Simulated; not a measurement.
## TaCo$_{2}$: relaxed-ion elastic tensor

These are results of DFT PBE, scalar-relativistic, plane waves, PAW, not measurements. Settings: 420 eV plane-wave cutoff, Γ-centred 10×10×10 mesh, Gaussian smearing of 0.20 eV. Collinear spin, site moments 0.0, 0.0, 0.3, 0.3, 0.3, 0.3 μB.

Equilibrium structure at this level:
```
CELL_PARAMETERS angstrom
0.00000 3.36255 3.36255
3.36255 0.00000 3.36255
3.36255 3.36255 0.00000
ATOMIC_POSITIONS crystal
Ta 0.00000 0.00000 0.00000
Ta 0.25000 0.25000 0.25000
Co 0.62500 0.62500 0.62500
Co 0.12500 0.62500 0.62500
Co 0.62500 0.62500 0.12500
Co 0.62500 0.12500 0.62500
```

It was relaxed at this level from a cell as deposited in COD. In a metal, frequencies and elastic constants depend on the k mesh and the smearing, soft modes and shear constants most. Spin–orbit coupling is left out, which matters for heavy elements.

Question: Give the relaxed-ion elastic constants (GPa, Voigt order xx yy zz yz xz xy, on the Cartesian axes of the cell above).

Answer:
C11 = 384.4, C12 = 172.7, C13 = 172.7, C22 = 384.4, C23 = 172.7, C33 = 384.4, C44 = 139.9, C55 = 139.9, C66 = 139.9 GPa; the others vanish.

Question: Is the crystal stable against homogeneous strain?

Answer: Yes: the least eigenvalue of the tensor is 139.9 GPa.

Question: And the moduli of a polycrystal (Hill averages)?

Answer: B = 243 GPa, G = 125 GPa, E = 320 GPa, ν = 0.28.

Cost: the PBE elastic-constant run behind this (6 atoms in its input) took 9.1 min (wall time) on one thread of Intel Xeon 6975P-C (Granite Rapids), with a peak memory of 1.3 GiB. The command was `dft run input.yaml --threads 1 --pin off --max-ram 2560MiB --backend cpu --events-out ev --progress --plain --runs-dir out`. The host was shared with other jobs. The program was a development build.
